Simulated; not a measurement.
**TiOs: equation of state with PBEsol**

TiOs:

```xyz
2
Lattice="3.0800 0.0000 0.0000 0.0000 3.0800 0.0000 0.0000 0.0000 3.0800" Properties=species:S:1:pos:R:3 pbc="T T T"
Os    0.0000    0.0000    0.0000
Ti    1.5400    1.5400    1.5400
```

* Program: an electronic-structure code
* Task: equation of state
* Functional: PBEsol
* Potentials or basis: all-electron LAPW, scalar-relativistic
* Basis error allowed: 0.0005 eV/atom
* k mesh: 9 × 9 × 9
* Occupations: fermi-dirac, width 0.05 eV
* Spin: no spin polarisation

* Equilibrium volume: 14.36 Å³/atom
* Bulk modulus: 264 GPa
* Pressure derivative of the bulk modulus: 4.3

Energy against volume, from the lowest point:
```tsv
volume (Å³/atom)	energy (meV/atom)
13.733	23.98
14.025	6.43
14.317	0.00
14.609	3.50
14.901	15.93
15.193	36.37
15.486	64.03
```

All runs of the series together: 93 s on 1 thread of AMD EPYC 7R13 Processor (Zen 3), with other jobs on the host.

The run has no spin-orbit coupling, so splittings on Os are missing.
